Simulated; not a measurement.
# V2Bi4O11, one structure, two calculations

Cell: a computed structure from the Materials Project (it need not be an observed phase).

```
V Bi O
1.0
     5.96735    0.00000    0.00000
     1.01163    5.94808    0.00000
     0.49552    2.97249    7.55132
V Bi O
2 4 11
Direct
  0.42854 0.51035 0.00152
  0.98842 0.94687 0.00212
  0.45283 0.11023 0.66084
  0.94708 0.25718 0.34735
  0.94640 0.60119 0.65705
  0.44909 0.76952 0.34388
  0.73648 0.99037 0.49262
  0.23812 0.98581 0.51474
  0.40079 0.24399 0.00073
  0.05421 0.17573 0.80562
  0.56159 0.47326 0.19922
  0.73422 0.47953 0.51265
  0.23516 0.49890 0.48839
  0.13515 0.65672 0.00323
  0.55933 0.67290 0.80318
  0.05302 0.97872 0.19961
  0.71646 0.92472 0.00065
```

Atoms are numbered from 1 in the order listed; like atoms form one site, named after its first atom.

First run. Level of theory: DFT, PBE, plane waves and PAW, scalar-relativistic, 420 eV cutoff, Γ-centred 4×4×3 k-points, Fermi–Dirac smearing 0.02 eV.

| site | atom | V_zz (10²¹ V/m²) | η |
| --- | --- | --- | --- |
| V1 | 1 | 4.92 | 0.15 |
| V2 | 2 | 4.08 | 0.29 |
| Bi3 | 3 | -34.5 | 0.69 |
| Bi4 | 4 | -39.6 | 0.65 |
| Bi5 | 5 | -39.9 | 0.63 |
| Bi6 | 6 | -35.0 | 0.68 |
| O8 | 8 | -5.42 | 0.54 |
| O9 | 9 | 1.30 | 0.24 |
| O10 | 10 | -4.92 | 0.26 |
| O11 | 11 | -4.83 | 0.45 |
| O14 | 14 | 3.72 | 0.43 |
| O15 | 15 | -4.87 | 0.48 |
| O16 | 16 | -4.92 | 0.24 |
| O17 | 17 | 0.90 | 0.15 |

Second run. The same atoms and settings, except that the functional is r2SCAN and the cutoff is 500 eV.

**Question.** What does the second run give?

**Answer.** 

| site | atom | V_zz | η | change of V_zz |
| --- | --- | --- | --- | --- |
| V1 | 1 | 4.68 | 0.08 | -0.24 |
| V2 | 2 | 3.89 | 0.21 | -0.19 |
| Bi3 | 3 | -38.2 | 0.64 | -3.71 |
| Bi4 | 4 | -43.9 | 0.60 | -4.29 |
| Bi5 | 5 | -44.2 | 0.58 | -4.33 |
| Bi6 | 6 | -38.8 | 0.63 | -3.83 |
| O8 | 8 | -5.57 | 0.55 | -0.15 |
| O9 | 9 | 1.34 | 0.67 | +0.04 |
| O10 | 10 | -5.09 | 0.22 | -0.17 |
| O11 | 11 | -4.97 | 0.40 | -0.14 |
| O14 | 14 | 3.86 | 0.33 | +0.14 |
| O15 | 15 | -5.01 | 0.43 | -0.14 |
| O16 | 16 | -5.07 | 0.20 | -0.15 |
| O17 | 17 | 1.04 | 0.34 | +0.14 |

The largest change of V_zz is on Bi5, from -39.9 to -44.2. In per cent, |V_zz| changes by -5 on V, +11 on Bi, +3 to +16 on O (all sites that start above 0.5). Where |V_zz| stays above 0.1 and the axes keep their order, η moves most on O9, from 0.24 to 0.67. On O17 V_xx and V_yy change places (or their axes turn by over 50°), so the two values of η hide a larger change. The table leaves out 3 of the 17 sites, with |V_zz| up to 5.50; their tensors move by 0.19 at most along any direction. The statements above cover all sites.

Spin–orbit coupling is left out, which by the program's warning shifts gradients at and beside heavy atoms such as Bi by some per cent, and by up to a factor of two.
For the first run: The largest force is 1.1 eV/Å, so the atoms aren't at the calculated equilibrium and relaxing them would move these values.
For the second run: At this cell the r2SCAN pressure is -6 GPa, so with r2SCAN the cell would shrink if it were relaxed. The entry's cell may itself be off. The largest force is 1.7 eV/Å, so the atoms aren't at the calculated equilibrium and relaxing them would move these values.

Of two timed runs behind this (inputs of 17 atoms), the shorter needed 30 s of wall time and the longer 64 s, on one thread of AMD EPYC 9R45 (Zen 5). Launch command: `dft run input.yaml --threads 1 --pin off --max-ram 2560MiB --backend cpu --events-out ev --progress --plain --runs-dir out`. The hosts were shared with other jobs. The program was a development build.
